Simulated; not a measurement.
A plane-wave DFT run (scalar-relativistic PAW potentials unless the input names others): input and command.

```yaml
crystal:
  lattice:
    - [4.4816174733, -2.7741297247, 0.0]
    - [4.4816174733, 2.7741297247, 0.0]
    - [0.0, 0.0, 5.0435402251]
  atoms:
    - { symbol: Si, position: [0.0289567597, 0.327075465, 0.2755745461] }
    - { symbol: Si, position: [0.9710432403, 0.672924535, 0.7755745461] }
    - { symbol: Si, position: [0.672924535, 0.9710432403, 0.2755745461] }
    - { symbol: Si, position: [0.327075465, 0.0289567597, 0.7755745461] }
    - { symbol: "N", position: [0.0988176282, 0.3444537627, 0.6165343906] }
    - { symbol: "N", position: [0.9011823718, 0.6555462373, 0.1165343906] }
    - { symbol: "N", position: [0.6555462373, 0.9011823718, 0.6165343906] }
    - { symbol: "N", position: [0.3444537627, 0.0988176282, 0.1165343906] }
    - { symbol: O, position: [0.7955306542, 0.2044693458, 0.2317821268] }
    - { symbol: O, position: [0.2044693458, 0.7955306542, 0.7317821268] }
basis:
  ecutwfc: 420
kpoints:
  mp_grid: { grid: [6, 6, 6] }
hamiltonian:
  xc: pbe
scf:
  occupations: { method: gaussian, width: 2.0 }
  max_iter: 75
output:
  forces: true
  eigenvalues: true
  stress: true
relax:
  adjacent_minimum: "off"
  f_tol: 0.008
  max_steps: 40
```

```bash
dft run input.yaml --threads 2 --pin off --max-ram 5120MiB --backend cpu --events-out ev --progress --plain --runs-dir out
```

Abridged log:
```
Warning: output.stress: scf.convergence.dr2_threshold = 6.4e-8 eV (the default of a walk held to its f_tol) is looser than the 1e-9 eV advised for a printed stress (1e-10 eV for each atom of the cell: 10). ...
The last accepted step is kept in <dir> (removed where the run ends without a failure and the disk answers)
band count auto-derived: 43 (N_el = 48.0; filled up to band 24; 34 by the electrons, moments and atoms)
Pseudopotentials: kind: paw
Pseudopotential: Si, paw, valence charge 4, recommended cutoff 420 eV (normal)
Pseudopotential: N, paw, valence charge 5, recommended cutoff 420 eV (normal)
Pseudopotential: O, paw, valence charge 6, recommended cutoff 420 eV (normal)
Functional definition: PBE
Crystal: 10 atoms, lattice volume = 125.409 Å³
Basis set: ecut = 420 eV, 2463 PW (Γ), exchange–correlation on 72×72×72 points (8 copies of the dense FFT grid, shifted against one another)
Bands: 43, of which v1, the nominal top of the filled ones, is band 24 counted from 1 (23 counted from 0)
Symmetry: 4 space group operations
Space group: Cmc21 (ITA 36), of the structure as read, at distance tolerance 5.0e-5 Å
k-points: 52 of 216 (time reversal used)
Initial density: superposition of atomic densities (neutral atoms: chi_scale 0, normalization atom), corrected by the library's trained network
Initial wavefunctions: pseudopotential atomic-orbital guess
Functional: x = pbe(κ = 0.804, μ = 0.21951497), c = pbe(β = 0.06672455)
SCF iter   1: F=—  HF=-5225.240864 eV  |F-HF|=—  |Δ(HF+E_count)|=         —  Δρ=2.79e-3  dr2=8.73e-3  ethr=1.77e-3  ⟨swp⟩=7.3  Hψ=11131  notcnv=0
SCF iter   2: F=—  HF=-5225.241025 eV  |F-HF|=—  |Δ(HF+E_count)|=   1.61e-4  Δρ=1.25e-3  dr2=8.71e-4  ethr=1.82e-5  ⟨swp⟩=2.2  Hψ=3637  notcnv=0
SCF iter   3: F=—  HF=-5225.241614 eV  |F-HF|=—  |Δ(HF+E_count)|=   5.88e-4  Δρ=5.86e-4  dr2=2.42e-4  ethr=1.82e-6  ⟨swp⟩=2.2  Hψ=3536  notcnv=0
SCF iter   4: F=—  HF=-5225.241842 eV  |F-HF|=—  |Δ(HF+E_count)|=   2.28e-4  Δρ=1.45e-4  dr2=2.03e-5  ethr=5.04e-7  ⟨swp⟩=2.7  Hψ=3869  notcnv=0
SCF iter   5: F=—  HF=-5225.241842 eV  |F-HF|=—  |Δ(HF+E_count)|=   2.46e-7  Δρ=4.84e-5  dr2=2.37e-6  ethr=4.23e-8  ⟨swp⟩=2.0  Hψ=3388  notcnv=0
SCF iter   6: F=-5225.241846 eV  HF=-5225.241846 eV  |F-HF|=1.85e-7  |Δ(HF+E_count)|=   3.97e-6  Δρ=1.05e-5  dr2=1.32e-7  ethr=3.33e-9  ⟨swp⟩=8.9  Hψ=11277  notcnv=0
SCF 1 converged in 6 iterations: F = -5225.241846 eV  dr2 = 1.32e-7
relax step   1: F+E_penalty+E_count = -5225.24184644 eV  Δ(F+E_penalty+E_count) = +0.000e0 eV  max|allowed force component| = 2.083e-1 eV/Å  Δτ_max = 0.0000 Å  (6 SCF iters, dr2 threshold 1.60e-6 eV, accepted)
Initial density: handed on by an earlier stage of this run
Initial wavefunctions: those handed on with the density
SCF iter   1: F=—  HF=-5225.245886 eV  |F-HF|=—  |Δ(HF+E_count)|=         —  Δρ=8.38e-4  dr2=6.27e-4  ethr=1.28e-6  ⟨swp⟩=3.0  Hψ=7665  notcnv=0
SCF iter   2: F=—  HF=-5225.245939 eV  |F-HF|=—  |Δ(HF+E_count)|=   5.35e-5  Δρ=4.18e-4  dr2=1.50e-4  ethr=1.28e-6  ⟨swp⟩=1.9  Hψ=2964  notcnv=0
   ...
SCF iter   6: F=—  HF=-5225.251344 eV  |F-HF|=—  |Δ(HF+E_count)|=   9.80e-8  Δρ=1.33e-5  dr2=1.44e-7  ethr=4.91e-9  ⟨swp⟩=2.6  Hψ=3442  notcnv=0
SCF iter   7: F=-5225.251344 eV  HF=-5225.251344 eV  |F-HF|=5.26e-9  |Δ(HF+E_count)|=   2.16e-7  Δρ=4.93e-6  dr2=1.74e-8  ethr=2.12e-10  ⟨swp⟩=7.7  Hψ=9111  notcnv=0
SCF 4 converged in 7 iterations: F = -5225.251344 eV  dr2 = 1.74e-8
relax step   4: F+E_penalty+E_count = -5225.25134424 eV  Δ(F+E_penalty+E_count) = -6.927e-4 eV  max|allowed force component| = 2.317e-2 eV/Å  Δτ_max = 0.0235 Å  (7 SCF iters, dr2 threshold 1.02e-7 eV, accepted)
SCF iter   1: F=—  HF=-5225.251418 eV  |F-HF|=—  |Δ(HF+E_count)|=         —  Δρ=6.44e-4  dr2=3.32e-4  ethr=7.76e-6  ⟨swp⟩=2.0  Hψ=4660  notcnv=0
SCF iter   2: F=—  HF=-5225.251341 eV  |F-HF|=—  |Δ(HF+E_count)|=   7.70e-5  Δρ=3.28e-4  dr2=8.72e-5  ethr=6.91e-7  ⟨swp⟩=1.0  Hψ=2652  notcnv=0
SCF iter   3: F=—  HF=-5225.251536 eV  |F-HF|=—  |Δ(HF+E_count)|=   1.95e-4  Δρ=1.30e-4  dr2=1.40e-5  ethr=1.82e-7  ⟨swp⟩=2.7  Hψ=3495  notcnv=0
SCF iter   4: F=—  HF=-5225.251534 eV  |F-HF|=—  |Δ(HF+E_count)|=   1.96e-6  Δρ=3.12e-5  dr2=6.87e-7  ethr=2.92e-8  ⟨swp⟩=2.0  Hψ=3412  notcnv=0
SCF iter   5: F=—  HF=-5225.251534 eV  |F-HF|=—  |Δ(HF+E_count)|=   2.40e-7  Δρ=1.20e-5  dr2=1.55e-7  ethr=1.43e-9  ⟨swp⟩=2.9  Hψ=4054  notcnv=0
SCF iter   6: F=-5225.251534 eV  HF=-5225.251534 eV  |F-HF|=1.19e-8  |Δ(HF+E_count)|=   7.77e-9  Δρ=3.49e-6  dr2=9.72e-9  ethr=1.33e-10  ⟨swp⟩=6.4  Hψ=8033  notcnv=0
SCF 5 converged in 6 iterations: F = -5225.251534 eV  dr2 = 9.72e-9
relax step   5: F+E_penalty+E_count = -5225.25153406 eV  Δ(F+E_penalty+E_count) = -1.898e-4 eV  max|allowed force component| = 9.266e-4 eV/Å  Δτ_max = 0.0077 Å  (6 SCF iters, accepted)
SCF converged after 6 iterations
Free energy (F): -5225.251534 eV
Harris-Foulkes:  -5225.251534 eV  (|F-HF|=1.19e-8)
Internal energy: -5224.812821 eV  (E = F + TS)
E sigma→0 (E₀):  -5225.032177 eV
Entropy (-TS):   -0.438713 eV (-43.871 meV/atom)
Fermi energy:    7.643967 eV
--- Forces (eV/Å), atoms counted from 1 ---
  atom   1  Si    -0.00014105     0.00075479     0.00026114
  atom   2  Si     0.00014105    -0.00075479     0.00026114
  atom   3  Si     0.00014105     0.00075479     0.00026114
  atom   4  Si    -0.00014105    -0.00075479     0.00026114
  atom   5  N      0.00003231     0.00071309    -0.00006803
  atom   6  N     -0.00003231    -0.00071309    -0.00006803
  atom   7  N     -0.00003231     0.00071309    -0.00006803
  atom   8  N      0.00003231    -0.00071309    -0.00006803
  atom   9  O      0.00000000     0.00092662    -0.00039210
  atom  10  O      0.00000000    -0.00092662    -0.00039210
--- Stress (GPa, compression-positive) ---
       -1.318019       0.000000       0.000000
        0.000000      -0.742978       0.000000
        0.000000       0.000000      -8.485765
  P = ⅓ Tr σ = -3.5156 GPa (-35.156 kbar)
--- Relaxed structure (5 steps of the walk, 5 accepted, 0 SCFs on fresh bases) ---
  F+E_penalty+E_count = -5225.25153406 eV   max|allowed force component| = 9.266e-4 eV/Å
  atoms:
    - { symbol: Si, position: [0.03125638, 0.32662928, 0.27545881] }
    - { symbol: Si, position: [0.96874361, 0.67337071, 0.77545881] }
    - { symbol: Si, position: [0.67337071, 0.96874361, 0.27545881] }
    - { symbol: Si, position: [0.32662928, 0.03125638, 0.77545881] }
    - { symbol: N, position: [0.10140310, 0.34606345, 0.61363678] }
    - { symbol: N, position: [0.89859689, 0.65393654, 0.11363678] }
    - { symbol: N, position: [0.65393654, 0.89859689, 0.61363678] }
    - { symbol: N, position: [0.34606345, 0.10140310, 0.11363678] }
    - { symbol: O, position: [0.80046531, 0.19953468, 0.23780878] }
    - { symbol: O, position: [0.19953468, 0.80046531, 0.73780878] }
```

Q: Find the fault.

A: The fault is a smearing of electronvolts (scf.occupations: {"method": "gaussian", "width": 0.02} → {"method": "gaussian", "width": 2.0}, the first being the value of the sound run). Setting it back cures it. The run converged all the same, with an energy at zero smearing 16.21 meV/atom above the reference's, pressure -3.52 GPa, largest force 0.001 eV/Å, gap on the mesh 4.61 eV, so convergence alone doesn't show that an input is right. A reference run from the same start on usual settings converged, and the end of its own relaxation has pressure -4.03 GPa, largest force 0.001 eV/Å, gap on the mesh 4.60 eV (its cell was held, or driven to that pressure on purpose).

Time: 110 s on 2 threads of Intel(R) Xeon(R) Processor @ 2.50GHz (Skylake/Cascade Lake), on a shared host, peak memory 0.54 GiB.